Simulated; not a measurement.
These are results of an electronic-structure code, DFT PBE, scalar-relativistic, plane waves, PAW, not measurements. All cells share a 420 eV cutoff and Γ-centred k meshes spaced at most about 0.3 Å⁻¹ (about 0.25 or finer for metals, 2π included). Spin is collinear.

Temperature and zero-point effects are left out.

Two forms of RuF4 were relaxed alike.

1. (parallel moments up to 1.7 μB)

```xyz
5
Lattice="-2.4110 2.4110 2.4110 2.4110 -2.4110 2.4110 2.4110 2.4110 -2.4110" Properties=species:S:1:pos:R:3 pbc="T T T"
Ru    0.0000    0.0000    0.0000
F     1.2055    1.2055   -1.2055
F    -1.2055    1.2055    1.2055
F     1.2055    1.2055    1.2055
F     1.2055   -1.2055    1.2055
```

2. (opposed moments near 1.0 μB on the magnetic atoms; signs in the order of the file + − 0 0 0 0 0 0 0 0)

```xyz
10
Lattice="5.1705 0.0000 0.0000 0.0000 5.4313 0.0000 0.0000 -2.5914 5.4744" Properties=species:S:1:pos:R:3 pbc="T T T"
Ru    0.0000    1.4199    2.7372
Ru    2.5852   -1.2957    2.7372
F     1.7090    2.3773    3.1737
F     4.2942    3.1783    2.3007
F     0.8762   -0.3384    3.1737
F     3.4615    0.4626    2.3007
F     4.6448    1.6076    4.4969
F     0.5256    1.2323    0.9775
F     2.0596    3.9479    0.9775
F     3.1109   -1.1080    4.4969
```

**Question.** Which is lower in energy, and by how much?

**Answer.** Cell 2 is lower, by 0.50 eV/atom. Cell 1 has space group Im-3m (No. 229), 11.2 Å³/atom and no gap on its mesh; cell 2 has space group P2_1/c (No. 14), 15.4 Å³/atom and a gap of 0.85 eV. Counting F atoms around Ru (those within 1.25 times the shortest such distance or 1.15 times the sum of covalent radii), cell 1 has Ru 8 and cell 2 has Ru 6. Their magnetic states differ too, which can make part of the margin. In cell 1, Ru is surrounded by 8 F at 2.09 Å; F has 2 Ru at 2.09 Å and 6 F at 2.41 Å. In cell 2, Ru has 2 F at 1.85 Å and 4 F at 2.01 Å; around F on its first site lie 2 Ru at 2.01 Å; F on its second site is surrounded by 1 Ru at 1.85 Å. Origin: cell 1, invented; cell 2, reached from a Materials Project cell.

Weakly bound directions are ill-defined at this level, which has no dispersion term (P2_1/c), and this can change margins and order among such cells. Kohn–Sham gaps at this level usually fall short of measured ones. The magnetic state reached may not be the lowest. Cells relaxed within their symmetry can be saddle points. Some structure types and database cells were kept out of the candidates from the start, so a known form may be missing.
